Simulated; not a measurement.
## Self-consistent states of FeCl2 (P-3m1)

All numbers are calculated (PBEsol+U, U_eff = 4.0 eV (Dudarev form) on Fe d, fully localised double counting, scalar-relativistic datasets, 420 eV, PAW set soft_2 (made for PBE), 6×6×6 mesh, Gaussian smearing of 0.05 eV) with a plane-wave PAW code.

```yaml
crystal:
  lattice:
    - [3.58500, 0.00000, 0.00000]
    - [-1.79250, 3.10470, 5.73500]
    - [0.00000, 0.00000, 11.47000]
  atoms:
    - { symbol: Fe, position: [0.00000, 0.00000, 0.00000] }
    - { symbol: Cl, position: [0.33333, 0.66667, 0.78617] }
    - { symbol: Cl, position: [0.66667, 0.33333, 0.21383] }
    - { symbol: Fe, position: [0.00000, 0.00000, 0.50000] }
    - { symbol: Cl, position: [0.33333, 0.66667, 0.28617] }
    - { symbol: Cl, position: [0.66667, 0.33333, 0.71383] }
```

The structure is that of a cell as deposited in COD, unrelaxed. The cell shown is twice the primitive one, so that more magnetic patterns fit.

Cell and atoms stay fixed, and the cell was started in 11 ways, without spin–orbit coupling. The starts were built for 6 d electrons on Fe, a formal count that the converged states needn't keep. Starting moments of the plain starts: Fe1 4.00; Fe4 -4.00 μB (atoms counted from 1).

Energies count from the lowest free state found; constrained states (a lock kept on the moments, or spin off) can lie above or below free ones. A natural orbital (eigenvector of a shell's occupation matrix) is counted as filled above 0.75 (0.9 in a metal) and as partly filled from 0.35 up to that; ↑ and ↓ are the spin channels.

```tsv
state	reached from	ΔE (meV/atom)	gap (eV)	P (GPa)	cell spin moment (μB)	site spin moments (μB)	shell filling	Hubbard energy (eV/cell)	flags
1	from atoms, default search; random orbitals: random mixtures, high spin (draw 5)	0.0	3.10	-0.1	0.00	Fe 3.57, -3.57	Fe 5↑ 1↓, 6.28 e; Fe 1↑ 5↓, 6.28 e	1.21	–
2	random orbitals: random mixtures, high spin (draw 2)	1.7	2.51	0.0	0.00	Fe 3.58, -3.58	Fe 5↑ 1↓, 6.28 e; Fe 1↑ 5↓, 6.28 e	1.21	–
3	typed shells with each spin channel wholly full or empty (5+0 electrons), held for 5 iterations	1.9	2.61	0.0	0.00	Fe 3.58, -3.58	Fe 5↑ 1↓, 6.28 e; Fe 1↑ 5↓, 6.28 e	1.20	occupations loosely converged
4	random orbitals: single harmonics, lower spin (4+2 electrons) (draw 4); random orbitals: single harmonics, high spin (draw 1); random orbitals: single harmonics, high spin (draw 6); 2 more	2.8	3.19	-0.1	0.00	Fe 3.57, -3.57	Fe 5↑ 1↓, 6.28 e; Fe 1↑ 5↓, 6.28 e	1.21	–
5	random orbitals: pairs of harmonics, high spin (draw 3)	3.8	2.77	0.0	0.00	Fe 3.58, -3.58	Fe 5↑ 1↓, 6.28 e; Fe 1↑ 5↓, 6.28 e	1.20	possible saddle point
6	random orbitals: pairs of harmonics, lower spin (3+3 electrons) (draw 8)	911.6	1.24	1.4	0.00	under 0.05	Fe 3↑ 3↓, 6.34 e	1.43	possible saddle point
```

The lowest free state (state 1) has 6 d electrons in filled orbitals, 4 of them unpaired, the high-spin filling, a gap of 3.10 eV. Its natural occupations are Fe1 spin up: 1.00 1.00 1.00 1.00 1.00; Fe1 spin down: 0.03 0.03 0.12 0.14 0.99; Fe4 spin up: 0.03 0.03 0.12 0.14 0.99; Fe4 spin down: 1.00 1.00 1.00 1.00 1.00. Since all bands are wholly filled or empty, the fractional occupations (0.12, 0.14) come from mixing of the shell with the neighbours' orbitals (covalency), not from partly filled bands. The Hubbard potential on a natural orbital is U(½ − λ), so on Fe1 an orbital at λ = 0.99 is pushed 3.4 eV below one at λ = 0.14 of the same spin (U × 0.85). The gap is 3.10 eV; it is smaller, since bands have width and a band edge can belong to other orbitals than these. The crystal field splits d orbitals too, which this count leaves out.

State 2 lies 1.7 meV/atom higher, or 0.010 eV per cell. It has 6 d electrons in filled orbitals, 4 of them unpaired, the high-spin filling, a gap of 2.51 eV; natural occupations Fe1 spin up: 1.00 1.00 1.00 1.00 1.00; Fe1 spin down: 0.03 0.03 0.12 0.14 0.99; Fe4 spin up: 0.03 0.03 0.12 0.14 0.99; Fe4 spin down: 1.00 1.00 1.00 1.00 1.00. Both fill the same number of orbitals in each spin with the same magnetic order, so they differ in which orbitals are filled. With J = 0 the Hubbard energy is (U/2) Σ λ(1 − λ), a penalty on fractional natural occupations. The sums Σ λ(1 − λ) over the cell's shells are 0.61 for state 1 and 0.60 for state 2, which at U/2 = 2.00 eV give 1.21 and 1.21 eV per cell. The two differ by 0.01 eV, within U times the program's tolerance on the occupations (0.01), so the energy difference isn't parted into terms.

State 6 lies 911.6 meV/atom higher, or 5.47 eV per cell. It has 6 filled d spin orbitals, 0 more of one spin than of the other, a gap of 1.24 eV, no net moment on any site and yet an absolute magnetisation of 3.8 μB: the two spins hold equal charge in differently shaped orbitals; natural occupations Fe1 spin up: 0.04 0.13 0.99 1.00 1.00; Fe1 spin down: 0.03 0.17 0.99 0.99 1.00; Fe4 spin up: 0.03 0.17 0.99 0.99 1.00; Fe4 spin down: 0.04 0.13 0.99 1.00 1.00. On Fe1, N↑ − N↓ is 0.03 in size in state 6 against 3.69 in state 1: with fewer parallel spins, state 6 lacks part of the exchange energy behind Hund's first rule. Its Hubbard energy is 1.43 eV per cell, against 1.21 eV in state 1. Of the difference of 5.47 eV per cell, the Hubbard term gives 0.21 eV and all other terms 5.26 eV, so the Hubbard term itself makes little of it, though U shapes both states.

Every start opposed the Fe moments, so their parallel order wasn't tried.

Opposed moments on the two ions of this cell turn 4 of the 6 nearest magnetic neighbours at 3.58 Å against each other; some of these neighbours are also nearest neighbours of each other, so no collinear order can turn them all.

In the lowest free state the fixed cell carries forces up to 0.14 eV/Å; relaxing would change energies and could change the order of close states.

The lowest state found needn't be the ground state of this level of theory. The value of U was drawn from a range and not derived for this compound; another value can change gaps, moments and the order of states. A gap on the mesh alone may shrink between mesh points. Site moments are integrated in small spheres and here fall short of the shell's N↑ − N↓.

Run times: 11 timed runs behind this (inputs of 6 atoms) needed 17 s to 4.8 min of wall time each (median 49 s), on 4 threads of Arm Neoverse V1. Launch command: `dft run input.yaml --threads 4 --pin off --max-ram 6144MiB --backend cpu --events-out ev --progress --plain --runs-dir out`. The hosts were shared, and the program was a development build.
